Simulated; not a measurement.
This input for LaSb2 was spoiled on purpose:

```yaml
crystal:
  lattice:
    - [3.1731887582, -3.1148992208, 0.0]
    - [3.1731887582, 3.1148992208, 0.0]
    - [0.0, 0.0, 18.9082432098]
  atoms:
    - { symbol: La, position: [0.6348913873, 0.3651086127, 0.8900546409] }
    - { symbol: La, position: [0.3651086127, 0.6348913873, 0.1099453591] }
    - { symbol: La, position: [0.8651086127, 0.1348913873, 0.3900546409] }
    - { symbol: La, position: [0.1348913873, 0.8651086127, 0.6099453591] }
    - { symbol: Sb, position: [0.6291875073, 0.3708124927, 0.5611869413] }
    - { symbol: Sb, position: [0.3708124927, 0.6291875073, 0.4388130587] }
    - { symbol: Sb, position: [0.8708124927, 0.1291875073, 0.0611869413] }
    - { symbol: Sb, position: [0.1291875073, 0.8708124927, 0.9388130587] }
    - { symbol: Sb, position: [0.6196365032, 0.8803634968, 0.75] }
    - { symbol: Sb, position: [0.8803634968, 0.6196365032, 0.25] }
    - { symbol: Sb, position: [0.3803634968, 0.1196365032, 0.25] }
    - { symbol: Sb, position: [0.1196365032, 0.3803634968, 0.75] }
basis:
  ecutwfc: 500
  ecutrho_ratio: 4
kpoints:
  mp_grid: { grid: [6, 6, 2] }
hamiltonian:
  xc: r2scan
scf:
  occupations: { method: gaussian, width: 0.05 }
  max_iter: 3
output:
  forces: true
  stress: true
```

Launched as:
```sh
dft run input.yaml --threads 4 --pin off --max-ram 8192MiB --backend cpu --events-out ev --progress --plain --runs-dir out
```

Question: What is wrong with it?

Answer: Too few SCF iterations. Against the sound input: scf.max_iter: 3.

What the program printed:

SCF trace (energy estimate counted from the last row):
```tsv
iteration	ΔE (eV)	density residual (eV)
1	0.230	4.31e-1
2	0.006	6.87e-2
3	0.000	3.11e-3
```

```
Error: did not converge after 3 iterations: dr2 = 3.11e-3 (threshold 3.74e-7), under the density mixer `msr1`, which `scf.mixing.algorithm: auto` chose by the deck's other keys (type `scf.mixing.algorithm: msr1` to keep it); raise `scf.max_iter`, which need not help a stalled SCF, or adjust the mixing (`scf.mixing`) or, under a smearing, its width (`scf.occupations.width`, in either direction: another width is another result); this SCF holds its density and magnetisation to the symmetry operations that it keeps, and cannot end on a state that breaks one of them: if the state sought breaks one, re-run with `crystal.symmetry.detect: false`, without `crystal.symmetry.time_reversal: true`, on a non-collinear deck whose state breaks time reversal, with `crystal.symmetry.time_reversal: false` beside it (there exact exchange or a DFT+U term alone can polarise the run; a magnetic state wants starting …
```

The run ended without convergence. Run time: 32 s on 4 threads of Arm Neoverse N1 (shared host), peak memory 2.4 GiB. The run before the change (r²SCAN, 500 eV, 6×6×2 mesh) gave:

| run | P (GPa) | gap on the mesh (eV) | cell moment (μB) | largest force component (eV/Å) |
| --- | --- | --- | --- | --- |
| sound | 0.0 | metal | – | 0.006 |

The chain of runs began from a structure of the Materials Project database, expanded in volume; all values here are this work's own. Such entries can be computed or ordered models and not known phases.
